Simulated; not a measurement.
# Relaxation of CuCl

All numbers below come from an electronic-structure code, DFT PBE, scalar-relativistic, plane waves, PAW. (420 eV cutoff, 12×12×6 k-mesh, Gaussian smearing of 0.02 eV, no spin polarisation)

What was changed: uniaxial strain along c, with a, b and atoms relaxed: +1.5 %.

Command:

```bash
dft run input.yaml --threads 1 --pin off --max-ram 2560MiB --backend cpu --events-out ev --progress --plain --runs-dir out
```

Input:

```yaml
crystal:
  lattice:
    - [3.8038758806, 0.0, 0.0]
    - [-1.9019379403, 3.2942531455, 0.0]
    - [0.0, 0.0, 6.4184292343]
  atoms:
    - { symbol: Cu, position: [0.6666666667, 0.3333333333, 0.8719535175] }
    - { symbol: Cu, position: [0.3333333333, 0.6666666667, 0.3719535175] }
    - { symbol: Cl, position: [0.6666666667, 0.3333333333, 0.5030464825] }
    - { symbol: Cl, position: [0.3333333333, 0.6666666667, 0.0030464825] }
basis:
  ecutwfc: 420
kpoints:
  mp_grid: { grid: [12, 12, 6] }
hamiltonian:
  xc: pbe
scf:
  occupations: { method: gaussian, width: 0.02 }
output:
  forces: true
  stress: true
  eigenvalues: true
relax:
  adjacent_minimum: "off"
  f_tol: 0.008
  max_steps: 40
  cell: { stress_tol: 0.015, fix: [c, angles] }
```

F is the free energy. Steps run on the plane waves of an earlier cell, but the last one, and at times one on the way, on a freshly chosen basis, so a repeated geometry can differ a little in energy. The held parts of the cell keep their stress, so P needn't end at zero.

Steps:

| step | F − F(1) (eV) | largest force component (eV/Å) | V (Å³/atom) | P (GPa) |
| --- | --- | --- | --- | --- |
| 1 | 0.0000 | 0.057 | 20.107 | -0.38 |
| 2 | -0.0004 | 0.053 | 20.098 | -0.37 |
| 3 | -0.0020 | 0.029 | 20.088 | -0.39 |
| 4 | -0.0026 | 0.000 | 20.022 | -0.24 |
| 5 | -0.0025 | 0.000 | 20.022 | -0.24 |

Relaxed structure:

```cif
data_structure
_symmetry_space_group_name_H-M 'P 1'
_symmetry_Int_Tables_number 1
_cell_length_a 3.7958
_cell_length_b 3.7958
_cell_length_c 6.4184
_cell_angle_alpha 90.000
_cell_angle_beta 90.000
_cell_angle_gamma 120.000
_cell_volume 80.09
loop_
_atom_site_label
_atom_site_type_symbol
_atom_site_fract_x
_atom_site_fract_y
_atom_site_fract_z
_atom_site_occupancy
Cu1 Cu 0.66667 0.33333 0.86860 1
Cu2 Cu 0.33333 0.66667 0.36860 1
Cl1 Cl 0.66667 0.33333 0.50640 1
Cl2 Cl 0.33333 0.66667 0.00640 1
```

It takes space group P6_3mc (No. 186, hexagonal). Conventional cell: a = 3.796 Å, b = 3.796 Å, c = 6.418 Å, α = 90.00°, β = 90.00°, γ = 120.00°. Cu (site symmetry 3m) is surrounded by 4 Cl at 2.32 to 2.36 Å. Cl (site symmetry 3m) has 4 Cu at 2.32 to 2.36 Å as nearest neighbours.

The run converged. It took 6.2 min on 1 thread of Arm Neoverse N1, on a shared host, peak memory 0.59 GiB.